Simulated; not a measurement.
YN with Be replacing Y: field gradients at two levels of theory

Cell: a supercell of YN (rock salt type, Fm-3m) built from a computed structure from the Materials Project (it need not be an observed phase), with the ions relaxed around the defect (PBE).

Space group Fm-3m (No. 225); a = 14.6902 Å.

| site | Wyckoff | site symmetry | x | y | z |
| --- | --- | --- | --- | --- | --- |
| Be | 4a | m-3m | 0.0000 | 0.0000 | 0.0000 |
| Y2 | 48h | m.m2 | 0.1643 | 0.1643 | 0.0000 |
| Y5 | 32f | .3m | 0.3336 | 0.1664 | 0.1664 |
| Y15 | 24e | 4m.m | 0.5000 | 0.5000 | 0.3329 |
| N28 | 32f | .3m | 0.1663 | 0.1663 | 0.1663 |
| N30 | 24e | 4m.m | 0.5000 | 0.5000 | 0.1678 |
| N32 | 48i | m.m2 | 0.5000 | 0.3334 | 0.3334 |
| N41 | 4b | m-3m | 0.5000 | 0.5000 | 0.5000 |

One atom of each set is listed; the run and its k-mesh use a cell of 54 atoms with edges of 10.39, 10.39, 10.39 Å.

First run. Level of theory: DFT, PBE, plane waves and PAW, scalar-relativistic, 420 eV cutoff, Γ-centred 2×2×2 k-points, Fermi–Dirac smearing 0.01 eV, cell charge -1.

```csv
site,V_zz (10²¹ V/m²),η
Be,0.00,–
Y2,0.44,0.49
Y5,0.14,0.00
Y15,0.67,0.00
N30,2.41,0.00
N32,0.16,0.01
```

Second run. The same atoms and settings, except that the functional is r2SCAN and the cutoff is 500 eV.

Problem. What does the second run give?

Solution. 

| site | V_zz | η | change of V_zz |
| --- | --- | --- | --- |
| Be | 0.00 | – | 0.00 |
| Y2 | 0.36 | 0.57 | -0.08 |
| Y5 | 0.15 | 0.00 | +0.01 |
| Y15 | 0.63 | 0.00 | -0.04 |
| N30 | 2.54 | 0.00 | +0.13 |
| N32 | 0.15 | 0.14 | -0.01 |

The largest change of V_zz is on N30, from 2.41 to 2.54. In per cent, |V_zz| changes by -5 on Y, +5 on N (all sites that start above 0.5). Other sites with |V_zz| of 0.02 or less aren't listed.

The defect repeats with the cell of 54 atoms, so it feels its images: sites between two images don't show the values beside a lone defect, and zeros or small values of η there can come from the images' arrangement. The relaxation keeps the site symmetry m-3m of the start, so the impurity can't leave its site; a start off the site could end lower. A uniform background compensates the cell's charge. Without spin–orbit coupling (the program notes it for Y) the gradients can shift by some per cent, and by up to a factor of two, as the program warns.
For the first run: With a gap of 0.3 eV on this mesh, small gradients can still move by 0.1 × 10²¹ V/m² or more as the k-mesh gets denser.
For the second run: With a gap of 0.7 eV on this mesh, small gradients can still move by 0.1 × 10²¹ V/m² or more as the k-mesh gets denser.

Cost: of two timed runs behind this (inputs of 54 atoms), the shorter took 2.5 min of wall time and the longer 3 min, on one thread of Arm Neoverse V2. Launch command: `dft run input.yaml --threads 1 --pin off --max-ram 3072MiB --backend cpu --events-out ev --progress --plain --runs-dir out`. The hosts were shared with other jobs. The program was a development build.
